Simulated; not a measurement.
Crystal: Co3Mo.

```
Mo Co
1.0
     5.12450    0.00000    0.00000
    -2.56225    4.43795    0.00000
     0.00000    0.00000    4.11250
Mo Co
2 6
Direct
  0.66667 0.33333 0.75000
  0.33333 0.66667 0.25000
  0.67460 0.83730 0.75000
  0.83730 0.16270 0.25000
  0.16270 0.32540 0.75000
  0.32540 0.16270 0.25000
  0.16270 0.83730 0.75000
  0.83730 0.67460 0.25000
```

Base run:

```yaml
Program: an electronic-structure code
Functional: PBEsol
Potentials_or_basis: built-in PAW
Cutoff: "420 eV (not typed: the program's choice for these potentials)"
k_mesh: 5 × 5 × 6
Occupations: fermi-dirac, width 0.05 eV
Spin: collinear spin, ferromagnetic start
Starting_moments: "[2.0, 2.0, 4.0, 4.0, 4.0, 4.0, 4.0, 4.0] μB"
Fixed_moment: 28 μB
```

Its results: pressure 80.6 GPa; site moments Mo +2.85; Co +3.05 μB; largest force 1.419 eV/Å.

**Question.** The run is repeated on the same cell with these changes: fixed moment from 28 μB to 21 μB; moments at the start from [2.0, 2.0, 4.0, 4.0, 4.0, 4.0, 4.0, 4.0] to [1.5, 1.5, 3.0, 3.0, 3.0, 3.0, 3.0, 3.0]. What comes out?

**Answer.** Pressure 37.4 GPa; site moments Mo +2.02; Co +2.49 μB; largest force 0.892 eV/Å.

Caveats: the pressure on the cell as given is tens of GPa; the total moment is fixed, so each spin has its own Fermi level; the PAW data sets come from PBE, with cores solved anew for the run's functional, which leaves a small shift of forces and pressure; the thresholds are loose for stress; forces of over 1 eV/Å show positions far from the minimum, so gaps and moduli don't describe the material at rest (some runs).

Timing: of two timed runs behind this (PBEsol single point; inputs of 8 atoms), the shorter took 8.9 s of wall time and the longer 11 s, on 4 threads of Arm Neoverse V1. Launch command: `dft run input.yaml --threads 4 --pin off --max-ram 11264MiB --backend cpu --events-out ev --progress --plain --runs-dir out`. The hosts were shared with other jobs. The program was a development build.
